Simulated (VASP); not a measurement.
Runs of VASP 6.6.1 on SnAu. The structure is hexagonal, space group P6_3/mmc (No. 194). Conventional cell: a = 4.361 Å, b = 4.361 Å, c = 5.594 Å, α = 90.00°, β = 90.00°, γ = 120.00°. Sn (site symmetry -6m2) is surrounded by 6 Au at 2.88 Å. Au (site symmetry -3m) has 2 Au at 2.80 Å and 6 Sn at 2.88 Å as nearest neighbours. The cell is a database's computed one.

| task | level | potentials or basis | cell | k mesh | cutoff (eV) | gap on the mesh (eV) | pressure (GPa) | relaxed volume (Å³/atom) |
| --- | --- | --- | --- | --- | --- | --- | --- | --- |
| relaxation of cell and atoms | LDA | VASP PAW LDA potentials, release 64 (Sn_d, Au) | relaxed | 12 × 12 × 8 | 600 | none | 0.0 | (a) |
| relaxation of cell and atoms | PBE | VASP PAW PBE potentials, release 64 (Sn_d, Au) | relaxed | 12 × 12 × 8 | 600 | none | 0.0 | (b) |
| relaxation of cell and atoms | PBEsol | VASP PAW PBE potentials, release 64 (Sn_d, Au) | relaxed | 12 × 12 × 8 | 300 | none | 0.0 | 22.42 |
| relaxation of cell and atoms | PBE+D3(BJ) | VASP PAW PBE potentials, release 64 (Sn_d, Au) | relaxed | 12 × 12 × 8 | 600 | none | 0.0 | 22.89 |
| relaxation of cell and atoms | PBEsol | VASP PAW PBE potentials, release 64 (Sn_d, Au) | relaxed | 12 × 12 × 8 | 600 | none | 0.0 | 22.57 |
| relaxation of cell and atoms | PBEsol | VASP PAW PBE potentials, release 64 (Sn, Au) | relaxed | 12 × 12 × 8 | 580 | none | 0.0 | 22.51 |
| single point | PBEsol | VASP PAW PBE potentials, release 64 (Sn_d, Au) | as given | 12 × 12 × 8 | 520 | none | -1.8 | - |
| relaxation of cell and atoms | PBEsol | VASP PAW PBE potentials, release 64 (Sn_d, Au) | relaxed | 6 × 6 × 4 | 600 | none | 0.0 | 22.51 |
| relaxation of cell and atoms | RPBE | VASP PAW PBE potentials, release 64 (Sn_d, Au) | relaxed | 12 × 12 × 8 | 600 | none | 0.0 | 24.64 |

Alike in all rows: no spin polarisation; smearing gaussian 0.1 eV.

Problem. Fill in the values left out.

Solution. (a) 22.03; (b) 23.89.

Caveats: the PAW data sets were made with another functional, which shifts forces and pressure a little (some runs); pairwise dispersion overbinds metals, which lowers pressure and volume (some runs).

A k mesh can miss the band edges, and the runs leave out spin-orbit coupling on Au, Sn.

A gap of «none» marks a metal or a gap under the smearing width.

The runs don't all hold the same shells in valence.

Wall times with 4 atoms in the input: PBEsol single point, 94 s; PBEsol cell relaxation (4 runs), 2.5 to 6.3 min each; PBE cell relaxation, 6.5 min; PBE+D3(BJ) cell relaxation, 8.6 min; LDA cell relaxation, 11 min; RPBE cell relaxation, 13 min. They ran on one MPI rank of Intel Xeon Platinum 8488C (Sapphire Rapids). Launch command: `mpirun -np 1 vasp_std > vasp.out`. The times give a sense of scale, and aren't a controlled comparison. The hosts were shared with other jobs.
